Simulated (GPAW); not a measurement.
Input of a GPAW 26.7.0 run:

File run.py:

```python
import numpy as np
from ase.dft.bandgap import bandgap
from ase.io import read, write
from ase.units import Bohr, GPa
from gpaw import GPAW, PW
from gpaw.elf import elf_from_dft_calculation
from gpaw.spinorbit import soc_eigenstates

atoms = read('TaSe2.xyz')

calc = GPAW(mode=PW(600),
            xc='MGGA_X_R2SCAN+MGGA_C_R2SCAN',
            kpts={'size': (7, 7, 3), 'gamma': True},
            occupations={'name': 'fermi-dirac', 'width': 0.05},
            nbands=25,
            convergence={'density': 1e-05, 'energy': 1e-05},
            maxiter=150,
            txt='gpaw.txt')
atoms.calc = calc
energy = atoms.get_potential_energy()
forces = atoms.get_forces()
stress = atoms.get_stress()
calc.write('gs.gpw')
write('result.traj', atoms)
print(f'Energy: {energy:.6f} eV')
print('Forces (eV/A):')
print(forces.round(4))
print('Stress (GPa):', (stress / GPa).round(3))
print('Fermi level:', round(calc.get_fermi_level(), 4), 'eV')
print(f'Gap: {bandgap(calc)[0]:.4f} eV, direct: {bandgap(calc, direct=True)[0]:.4f} eV')

# fields on the real-space grid
write('density.cube', atoms, data=calc.get_pseudo_density() * Bohr**3)
write('potential.cube', atoms, data=calc.get_electrostatic_potential())
write('elf.cube', atoms, data=elf_from_dft_calculation(calc).data)

path = atoms.cell.bandpath('GMKGALHA,LM,KH', npoints=80, eps=1e-4)
bs_calc = calc.fixed_density(kpts=path, symmetry='off', nbands=41,
                             convergence={'bands': 'CBM+6.0', 'eigenstates': 1e-6}, txt='bands.txt')
bs = bs_calc.band_structure()
bs.write('bs.json')
print(f'Gap on the path: {bandgap(bs_calc)[0]:.4f} eV')

soc = soc_eigenstates(bs_calc, theta=90, phi=0, ignore_xc_potential=True)
np.savetxt('soc_bands.dat', soc.eigenvalues(), fmt='%.4f')
mesh = soc_eigenstates('gs.gpw', theta=90, phi=0, ignore_xc_potential=True)
np.savetxt('soc_mesh.dat', mesh.eigenvalues(), fmt='%.4f')
print('Fermi level with spin-orbit coupling:', round(mesh.fermi_level, 4), 'eV')
```

File TaSe2.xyz:

```xyz
3
Lattice="3.5098476785 0.0000000000 0.0000000000 -1.7549238393 3.0396172530 0.0000000000 0.0000000000 0.0000000000 6.5995988500" Properties=species:S:1:pos:R:3 pbc="T T T"
Ta     0.0000000000      0.0000000000      0.0000000000
Se    -0.0000000002      2.0264115021      1.6275090555
Se     1.7549238394      1.0132057509      4.9720897945
```

Potentials or basis: GPAW PAW data sets (gpaw-data 1.2.1), pw.

Run with:

```bash
$ OMP_NUM_THREADS=1 python run.py
```

Estimate the pressure.

0.0 GPa.

Estimate the largest force.

0.044 eV/Å.

Levels at the corners of the path, in eV from the Fermi level:
```
point  band 23  band 24  band 25  band 26  band 27  band 28
    Γ    -0.21    -0.21    -0.17    -0.17     0.09     0.09
    M    -1.92    -1.92    -0.91    -0.91     2.02     2.02
    K    -3.37    -3.37     1.24     1.24     1.61     1.61
    Γ    -0.21    -0.21    -0.17    -0.17     0.09     0.09
    A    -0.26    -0.26     0.01     0.01     0.08     0.08
    L    -1.69    -1.69    -1.20    -1.20     2.02     2.02
    H    -3.57    -3.57     1.13     1.13     1.21     1.21
    A    -0.26    -0.26     0.01     0.01     0.08     0.08
    L    -1.69    -1.69    -1.20    -1.20     2.02     2.02
    M    -1.92    -1.92    -0.91    -0.91     2.02     2.02
    K    -3.37    -3.37     1.24     1.24     1.61     1.61
    H    -3.57    -3.57     1.13     1.13     1.21     1.21
```

Caveat: spin-orbit coupling was added after a scalar SCF, so levels and gaps hold it while energy, forces, pressure and moments don't; this program's spin-orbit splittings come out too wide for heavy elements; the PAW data sets were made with another functional, which shifts forces and pressure a little.

Cost: the r2SCAN band structure behind this (3 atoms in its input) took 2.4 min (wall time) on one thread of Arm Neoverse V2. The host was shared with other jobs.
